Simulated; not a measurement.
**SnP: distorted cells**

All numbers below come from DFT PBEsol, scalar-relativistic, plane waves, PAW.

Settings: cutoff 420 eV, Γ-centred mesh 14×14×14 on the computed 2-atom cell, Gaussian smearing of 0.10 eV; no spin polarisation.

Reference cell:

```
Sn P
1.0
     0.00000    2.77934    2.77934
     2.77934    0.00000    2.77934
     2.77934    2.77934    0.00000
Sn P
1 1
Direct
  0.50000 0.50000 0.50000
  0.00000 0.00000 0.00000
```

Each variant moves atoms of this cell by the vectors given, if any (Å), and then applies a symmetric strain (tensor components, Cartesian axes). The reference cell isn't relaxed at this level. Energies are per atom at zero smearing, counted from the lowest variant. Pressure is positive in compression.

1. strain (xx yy zz yz xz xy, %) 4.09 4.09 4.09 0.00 0.00 0.00
2. strain (xx yy zz yz xz xy, %) -3.63 -3.63 -3.63 0.00 0.00 0.00
3. strain (xx yy zz yz xz xy, %) -1.46 -1.46 -1.46 0.00 0.00 0.00

```
variant  ΔE (meV/atom) P (GPa) space group
      1           99.4    -8.64        Fm-3m
      2           41.9     8.85        Fm-3m
      3            0.0     1.71        Fm-3m
```

Timing: 3 timed runs behind this (PBEsol single point; inputs of 2 atoms) took 2.9 to 4 s of wall time each, on one thread (processor not recorded). The program was a development build.
